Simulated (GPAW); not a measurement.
Set up this calculation in GPAW 26.7.0, as an ASE script.

```
Task                : single point
Functional          : RPBE
Potentials or basis : the program's PAW data sets (release 1.2.1) made for this functional
Cutoff              : 450 eV
Basis               : pw
k mesh              : 6 × 4 × 1
Occupations         : fermi-dirac, width 0.05 eV
Spin                : no spin polarisation
Maxiter             : 150
Dipole layer        : yes
```

The structure of CaCl2 lies in POSCAR:

```
CaCl2
1.0
    4.2000000000      0.0000000000      0.0000000000
    0.0000000000      6.4300000000      0.0000000000
    0.0000000000      0.0000000000     17.8080000000
Cl Ca Cl
1 1 1
Direct
    0.5000000000      0.1750000000      0.4211590296
    0.0000000000      0.0000000000      0.5000000000
    0.5000000000      0.8250000000      0.5788409704
```

The cell isn't the ideal one: the (1 0 0) slab of CaCl2, cut from the database cell, not relaxed.

These files were run (other wordings do the same):

run.py

```python
import numpy as np
from ase.dft.bandgap import bandgap
from ase.io import read, write
from gpaw import GPAW, PW

atoms = read('POSCAR')
atoms.pbc = (True, True, False)

calc = GPAW(mode=PW(450),
            xc='RPBE',
            kpts={'size': (6, 4, 1), 'gamma': True},
            occupations={'name': 'fermi-dirac', 'width': 0.05},
            nbands=22,
            convergence={'density': 1e-05, 'energy': 1e-05},
            maxiter=150,
            poissonsolver={'dipolelayer': 'xy'},
            txt='gpaw.txt')
atoms.calc = calc
energy = atoms.get_potential_energy()
forces = atoms.get_forces()
calc.write('gs.gpw')
write('result.traj', atoms)
print(f'Energy: {energy:.6f} eV')
print('Forces (eV/A):')
print(forces.round(4))
print('Fermi level:', round(calc.get_fermi_level(), 4), 'eV')
print(f'Gap: {bandgap(calc)[0]:.4f} eV, direct: {bandgap(calc, direct=True)[0]:.4f} eV')

v = calc.get_electrostatic_potential().mean(axis=(0, 1))
z = np.arange(len(v)) * atoms.cell[2, 2] / len(v)
ef = calc.get_fermi_level()
np.savetxt('planar.dat', np.c_[z, v], fmt='%.4f')
below, above = np.interp([1.5, atoms.cell[2, 2] - 1.5], z, v) - ef
print(f'Work functions: bottom {below:.4f} eV, top {above:.4f} eV')
print('Dipole moment:', *calc.get_dipole_moment().round(5), 'e A')
```

Potentials or basis: the program's PAW data sets (release 1.2.1) made for this functional, pw.

Command:

```sh
$ OMP_NUM_THREADS=1 python run.py
```

Results of the run:

The largest force is 0.299 eV/Å and the band gap on the k mesh is 4.42 eV, indirect (least direct gap 4.42 eV). The dipole across the slab is 0.00 e·Å, the ionisation potential of the upper face is 7.50 eV and the electron affinity of the upper face is 3.08 eV. The work function of the upper face is 5.32 eV. The work function of the lower face is 5.32 eV.

Caveat: the Fermi level lies in a gap.

Run time: 74 s on 1 thread of Intel(R) Xeon(R) Processor @ 2.50GHz (Skylake/Cascade Lake) (shared host), peak memory 0.3 GiB.
